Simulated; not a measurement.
Input and command of a calculation (plane waves; scalar-relativistic PAW potentials unless the input names others):

```yaml
crystal:
  lattice:
    - [2.456418903, 0.0, 0.0]
    - [-1.2282094515, 2.1273211723, 0.0]
    - [0.0, 0.0, 22.969471087]
  atoms:
    - { symbol: Co, position: [0.6666666667, 0.3333333333, 0.3700564096], spin: 1.94 }
    - { symbol: Co, position: [0.3333333333, 0.6666666667, 0.4532228478], spin: 1.89 }
    - { symbol: Co, position: [0.6666666667, 0.3333333333, 0.5468666445], spin: 1.94 }
    - { symbol: "N", position: [0.0, 0.0, 0.593179236], spin: 3.0 }
basis:
  ecutwfc: 420
kpoints:
  mp_grid: { grid: [12, 12, 1] }
hamiltonian:
  xc: pbesol
scf:
  occupations: { method: fermi_dirac, width: 0.3 }
  n_extra_bands: 0
  max_iter: 75
output:
  forces: true
  eigenvalues: true
magnetization:
  spin_polarized: true
efield:
  axis: 3
  dipole_correction: true
  ramp_width: 0.04
```

```bash
dft run input.yaml --threads 1 --pin off --max-ram 2560MiB --backend cpu --events-out ev --progress --plain --runs-dir out
```

**Question.** Will this input run?

**Answer.** The program refuses it, because of too few bands (scf.n_extra_bands: not typed → 0). Also changed, but not at fault: scf.occupations: {"method": "gaussian", "width": 0.1} → {"method": "fermi_dirac", "width": 0.3}. With the sound run's settings it is accepted.

Abridged log:
```
Error: inconsistent input (scf.n_extra_bands): n_bands = 28 cannot host the net starting moment |Σ_I m_I| = 8.7700 μB: with N_el = 56 the majority spin channel must hold (N_el + |M|)/2 = 32.3850 electrons at no more than one per band — at least 33 bands (28 bands cap the reachable moment at 2·n_bands − N_el = 0.0000 μB); raise scf.n_extra_bands until at least 33 bands are solved (omitted, it auto-derives to 43)
```